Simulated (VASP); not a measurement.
# Li₂O: G0W0 on PBE, by volume over the given one and cell

Li₂O, Fm-3m (no. 225), 3 atoms in the cell. PBE, GW; PAW potentials O_GW, Li_GW (PBE set).

| Volume over the given one | Cell | Quasiparticle gap on the mesh (eV) | Gap of the starting point on the mesh (eV) | Quasiparticle gap at the zone centre (eV) | Starting gap at the zone centre (eV) | Correction of the gap between the band edges on the mesh (eV) | Time (s) |
|---|---|---|---|---|---|---|---|
| 0.94 | scale = 0.94 | 8.09 | 5.56 | 8.09 | 5.56 | 2.52 | 20 |
| 0.97 | scale = 0.97 | 7.81 | 5.32 | 7.81 | 5.32 | 2.49 | 20 |
| 1 | as given | 7.54 | 5.10 | 7.54 | 5.10 | 2.45 | 17 |
| 1.03 | scale = 1.03 | 7.29 | 4.89 | 7.29 | 4.89 | 2.40 | 21 |

Limits: the gaps are those between levels on the mesh, so a band edge that lies off it isn't seen; an odd mesh misses the points of the zone boundary, where band edges often lie.

## Input of the first row

INCAR.step1:
```
SYSTEM = Li2O
PREC = Accurate ; ENCUT = 500
ISMEAR = 0 ; SIGMA = 0.05
LASPH = .True. ; LREAL = .False.
GGA = PE ; ALGO = Normal
EDIFF = 1E-8 ; NELM = 150
LWAVE = .True. ; LCHARG = .False.
KPAR = 4
```

INCAR.step2, as INCAR.step1 but for:
```
- ALGO = Normal
- NELM = 150
+ ALGO = Exact
+ NELM = 1
+ ISTART = 1
+ NBANDS = 156
+ LOPTICS = .True.
```

INCAR.step3:
```
SYSTEM = Li2O
PREC = Accurate ; ENCUT = 500
ISMEAR = 0 ; SIGMA = 0.05
LASPH = .True. ; LREAL = .False.
GGA = PE ; ALGO = EVGW0
NBANDS = 156 ; NBANDSGW = 8
ENCUTGW = 200 ; NOMEGA = 48
PRECFOCK = Fast ; ISTART = 1
LWAVE = .False. ; LCHARG = .False.
NELMGW = 1 ; KPAR = 4
```

KPOINTS:
```
k-points
0
Gamma
  3 3 3
```

POSCAR:
```
Li2O
1.0
    0.0000000000      2.2793542295      2.2793542295
    2.2793542295      0.0000000000      2.2793542295
    2.2793542295      2.2793542295      0.0000000000
O Li
1 2
Direct
    0.0000000000      0.0000000000      0.0000000000
    0.2500000000      0.2500000000      0.2500000000
    0.7500000000      0.7500000000      0.7500000000
```

Commands (each step's output is kept before the next begins):
```
cat potpaw_PBE.64/O_GW/POTCAR potpaw_PBE.64/Li_GW/POTCAR > POTCAR
cp INCAR.step1 INCAR
mpirun -np 4 vasp_std > vasp.out
cp INCAR.step2 INCAR
mpirun -np 4 vasp_std > vasp.out
cp INCAR.step3 INCAR
mpirun -np 4 vasp_std > vasp.out
```

VASP 6.6.1 took 20 s on 4 cores (Intel Xeon Platinum 8259CL @ 2.50GHz (Skylake/Cascade Lake)), a shared host.
